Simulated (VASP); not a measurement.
The system is CsCaF3.

```
CELL_PARAMETERS angstrom
4.52053 0.00000 0.00000
0.00000 4.52053 0.00000
0.00000 0.00000 4.52053
ATOMIC_POSITIONS crystal
Cs 0.00000 0.00000 0.00000
Ca 0.50000 0.50000 0.50000
F 0.50000 0.50000 0.00000
F 0.50000 0.00000 0.50000
F 0.00000 0.50000 0.50000
```

The cell comes from a database or a generator and needn't be the stable form of this composition.

Base run:

```yaml
Program: VASP 6.6.1
Functional: HSE03
Potentials_or_basis: VASP PAW PBE potentials, release 64 (Cs_sv, Ca_sv, F)
Cutoff: 520 eV
k_mesh: 4 × 4 × 4
Occupations: gaussian, width 0.02 eV
Spin: no spin polarisation
```

Its results: band gap on the k mesh 8.93 eV, direct; pressure 1.1 GPa.

Question: The run is repeated on the same cell with these changes: functional from HSE03 to HSE06. What comes out?

Answer: Band gap on the k mesh 9.22 eV, direct; pressure 1.1 GPa.

Caveats: the PAW data sets were made with another functional, which shifts forces and pressure a little; spin-orbit coupling is left out, which moves the levels of the heavy elements.

Wall time of the runs with 5 atoms in the input: HSE06 band structure, 15 min; HSE03 band structure, 15 min. They ran on 4 MPI ranks of Intel Xeon 6975P-C (Granite Rapids). The times give a sense of scale, and aren't a controlled comparison. The hosts were shared with other jobs, which can slow a run.
